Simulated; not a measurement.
# CoGe: the cost of one run

Computed with an electronic-structure code (DFT r2SCAN, scalar-relativistic, plane waves, PAW, unless a step's input says otherwise).

**1. The starting structure**

It takes space group C2/m (No. 12, monoclinic). The conventional cell has a = 11.626 Å, b = 3.710 Å, c = 4.872 Å, α = 90.00°, β = 99.50°, γ = 90.00°. Around Co (site symmetry 2/m) lie 6 Ge at 2.37 to 2.44 Å and 4 Co at 2.44 to 2.55 Å. Co (site symmetry 2/m) is surrounded by 6 Ge at 2.35 to 2.42 Å and 4 Co at 2.44 to 2.56 Å. Co (site symmetry m) is surrounded by 6 Ge at 2.35 to 2.50 Å and 4 Co at 2.55 to 2.69 Å. Ge (site symmetry m) is surrounded by 6 Co at 2.42 to 2.50 Å. Ge (site symmetry m) is surrounded by 6 Co at 2.35 to 2.37 Å.

Coordinates:

```cif
data_structure
_symmetry_space_group_name_H-M 'P 1'
_symmetry_Int_Tables_number 1
_cell_length_a 6.1018
_cell_length_b 6.1018
_cell_length_c 4.8720
_cell_angle_alpha 99.042
_cell_angle_beta 99.042
_cell_angle_gamma 35.400
_cell_volume 103.64
loop_
_atom_site_label
_atom_site_type_symbol
_atom_site_fract_x
_atom_site_fract_y
_atom_site_fract_z
_atom_site_occupancy
Co1 Co 0.00000 0.00000 0.00000 1
Co2 Co 0.00000 0.00000 0.50000 1
Co3 Co 0.80445 0.80445 0.67456 1
Co4 Co 0.19555 0.19555 0.32544 1
Ge1 Ge 0.81633 0.81633 0.18170 1
Ge2 Ge 0.18367 0.18367 0.81830 1
Ge3 Ge 0.56984 0.56984 0.28241 1
Ge4 Ge 0.43016 0.43016 0.71759 1
```

Source of the structure: the Materials Project (structure only).

(A quick probe on a coarse mesh, which set the mesh and smearing, is not shown.)

**3. Relaxing cell and atoms**

input.yaml

```yaml
crystal:
  lattice:
    - [5.8129367118, -1.8551665411, 0.0]
    - [5.8129367118, 1.8551665411, 0.0]
    - [-0.8037508972, 0.0, 4.8052545811]
  atoms:
    - { symbol: Co, position: [0.0, 0.0, 0.0] }
    - { symbol: Co, position: [0.0, 0.0, 0.5] }
    - { symbol: Co, position: [0.80444698, 0.80444698, 0.67455549] }
    - { symbol: Co, position: [0.19555301, 0.19555301, 0.32544451] }
    - { symbol: Ge, position: [0.8163345, 0.8163345, 0.18169507] }
    - { symbol: Ge, position: [0.18366549, 0.18366549, 0.81830493] }
    - { symbol: Ge, position: [0.56983744, 0.56983744, 0.28241055] }
    - { symbol: Ge, position: [0.43016256, 0.43016256, 0.71758945] }
basis:
  ecutwfc: 500
kpoints:
  mp_grid: { grid: [10, 10, 8] }
hamiltonian:
  xc: r2scan
scf:
  occupations: { method: gaussian, width: 0.1 }
output:
  forces: true
  stress: true
  eigenvalues: true
relax:
  adjacent_minimum: "off"
  f_tol: 0.005
  max_steps: 80
  cell: { stress_tol: 0.05 }
```

Run with:

```
$ dft run input.yaml --threads 2 --pin off --max-ram 5120MiB --backend cpu --events-out ev --progress --plain --runs-dir out
```

What time and memory should one allow on 2 threads of AMD EPYC 7R43 (Zen 3), shared host?

About 17 min, with a peak of 1.9 GiB.
